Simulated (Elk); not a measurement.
# ZnAg in Elk: tuning threads

Crystal: ZnAg.

```
CELL_PARAMETERS angstrom
3.15600 0.00000 0.00000
0.00000 3.15600 0.00000
0.00000 0.00000 3.15600
ATOMIC_POSITIONS crystal
Ag 0.00000 0.00000 0.00000
Zn 0.50000 0.50000 0.50000
```

* Program: Elk 11.2.3 (patched build)
* Task: tuning run
* Functional: PBE
* Potentials or basis: APW+lo
* rgkmax: 8
* k mesh: 8 × 8 × 8
* Occupations: fermi-dirac, width 0.05 eV
* Spin: no spin polarisation

These are the settings of the first run; the series varies threads, with any setting tied to it.

Hardware: Arm Neoverse N1.

```tsv
threads	energy less the last converged row (meV/atom)	SCF cycles	wall time (s)	peak memory (GiB)
56	0.00	18	5.5	0.66
32	0.00	18	5.9	0.37
16	0.00	18	6.3	0.22
8	0.00	18	8.6	0.15
4	0.00	18	13	0.11
2	0.00	18	23	0.08
1	0.00	18	44	0.07
```

Fastest here: 56 (5.5 s), level within noise with 32, 16; slowest of those that converged: 1 (44 s). These are single runs, one after another on one machine, so differences under about a fifth mean little.
